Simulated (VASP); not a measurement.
SiGe:

```
Ge Si
1.0
     3.90445    0.00000    0.00000
    -1.95223    3.38135    0.00000
     0.00000    0.00000    6.45078
Ge Si
2 2
Direct
  0.33333 0.66667 0.00039
  0.66667 0.33333 0.50039
  0.33333 0.66667 0.37461
  0.66667 0.33333 0.87461
```

The cell comes from a database or a generator and needn't be the stable form of this composition.

| Property | Result |
| --- | --- |
| Program | VASP 6.6.1 |
| Task | single point |
| Functional | PBEsol |
| Potentials or basis | VASP PAW PBE potentials, release 64 (Ge_d, Si) |
| Cutoff | 520 eV |
| k mesh | 8 × 8 × 4 |
| Occupations | fermi-dirac, width 0.05 eV |
| Spin | no spin polarisation |

On this cell: pressure -0.3 GPa; largest force 0.010 eV/Å; band gap on the k mesh 0.35 eV, indirect (least direct gap 0.40 eV).

The same run follows on a disturbed copy (atoms moved at random, drawn with an rms of 0.05 Å):

```
Ge Si
1.0
     3.90445    0.00000    0.00000
    -1.95223    3.38135    0.00000
     0.00000    0.00000    6.45078
Ge Si
2 2
Direct
  0.31957 0.65814 0.99463
  0.65696 0.32874 0.50129
  0.34568 0.67279 0.37556
  0.68622 0.33975 0.86965
```

Question: What changes?

Answer: The energy moves by +32.0 meV/atom; pressure 0.1 GPa; largest force 1.585 eV/Å; band gap on the k mesh 0.15 eV, indirect (least direct gap 0.25 eV).

Forces on the atoms (eV/Å):
```
Ge   1.337  0.709  0.470
Ge   0.736  0.399 -0.250
Si  -0.739 -0.411 -0.383
Si  -1.334 -0.698  0.163
```

Stress tensor (GPa, compression positive):
```
 0.57  0.68  2.00
 0.68 -0.06  1.06
 2.00  1.06 -0.31
```

Caveats: the PAW data sets were made with another functional, which shifts forces and pressure a little.

A k mesh can miss the band edges.

Timing: of two timed runs behind this (PBEsol single point; inputs of 4 atoms), the shorter needed 42 s of wall time and the longer 2.9 min, on one MPI rank of Intel Xeon Platinum 8559C (Emerald Rapids). Launch command: `mpirun -np 1 vasp_std > vasp.out`. The hosts were shared with other jobs.
